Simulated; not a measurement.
The system is Cr.

```xyz
1
Lattice="-1.4844 1.4844 1.4844 1.4844 -1.4844 1.4844 1.4844 1.4844 -1.4844" Properties=species:S:1:pos:R:3 pbc="T T T"
Cr    0.0000    0.0000    0.0000
```

Base run:

- Program: an electronic-structure code
- Functional: PBEsol
- Potentials or basis: built-in PAW
- Cutoff: 420 eV (not typed: the program's choice for these potentials)
- k mesh: 10 × 10 × 10
- Occupations: fermi-dirac, width 0.05 eV
- Spin: collinear spin, ferromagnetic start
- Starting moments: [6.0] μB
- Fixed moment: 6 μB

Its results: pressure 130.5 GPa; site moments Cr +4.70 μB.

Question: The run is repeated on the same cell with these changes: fixed moment from 6 μB to 3 μB; moments at the start from [6.0] to [3.0]. What comes out?

Answer: Pressure 17.2 GPa; site moments Cr +2.65 μB.

Caveats: the total moment is fixed, so each spin has its own Fermi level; the PAW data sets come from PBE, with cores solved anew for the run's functional, which leaves a small shift of forces and pressure; the thresholds are loose for stress; the pressure on the cell as given is tens of GPa (some runs).

Of two timed runs behind this (PBEsol single point), the shorter took 0.77 s of wall time and the longer 0.83 s, on 2 threads of Arm Neoverse V2. Launch command: `dft run input.yaml --threads 2 --pin off --max-ram 5632MiB --backend cpu --events-out ev --progress --plain --runs-dir out`. The hosts were shared, and the program was a development build.
